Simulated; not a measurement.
Crystal: V.

```
V
1.0
    -1.51435    1.51435    1.51435
     1.51435   -1.51435    1.51435
     1.51435    1.51435   -1.51435
V
1
Direct
  0.00000 0.00000 0.00000
```

| Property | Result |
| --- | --- |
| Program | unnamed code |
| Task | relaxation of cell and atoms |
| Functional | RPBE |
| Dispersion | D3(BJ) |
| Potentials or basis | built-in PAW |
| Cutoff | 420 eV (not typed: the program's choice for these potentials) |
| k mesh | 12 × 12 × 12 |
| Occupations | fermi-dirac, width 0.05 eV |
| Spin | collinear spin, ferromagnetic start |
| Starting moments | [2.0] μB |

At the start: volume 13.89 Å³/atom.

Problem. How do energy, volume and symmetry change on relaxing?

Solution. It ends after 8 steps and the volume is 10.69 Å³/atom (-23.1 %); space group Im-3m (No. 229, to 0.05 Å); moment 0.00 μB per cell.

The path:
```tsv
step	energy change (eV)	largest force (eV/Å)	volume (Å³)
1	0.0000	0.0000	13.89
2	-0.4486	0.0000	11.96
3	-0.5396	0.0000	10.19
4	-0.5604	0.0000	10.77
5	-0.5611	0.0000	10.69
6	-0.5571	0.0000	10.69
7	-0.5571	0.0000	10.69
8	-0.5571	0.0000	10.69
```

Final structure:
```
V
1.0
    -1.38767    1.38767    1.38767
     1.38767   -1.38767    1.38767
     1.38767    1.38767   -1.38767
V
1
Direct
  0.00000 0.00000 0.00000
```

Caveat: the volume moved by over 15 %; the plane-wave basis is chosen anew once the cell has moved, so the energies of steps on either side of that aren't comparable; the volume moved by -23 % from the deposited cell, more than functionals usually miss; pairwise dispersion overbinds metals, which lowers pressure and volume; the PAW data sets come from PBE, with cores solved anew for the run's functional, which leaves a small shift of forces and pressure; the starting moments weren't kept.

Run time: the RPBE+D3(BJ) cell relaxation behind this took 11 s of wall time on 2 threads of Intel Xeon at 2.7 GHz, with a peak memory of 0.34 GiB. The command was `dft run input.yaml --threads 2 --pin off --max-ram 5632MiB --backend cpu --events-out ev --progress --plain --runs-dir out`. The host was shared, so the time is rough. The program was a development build.
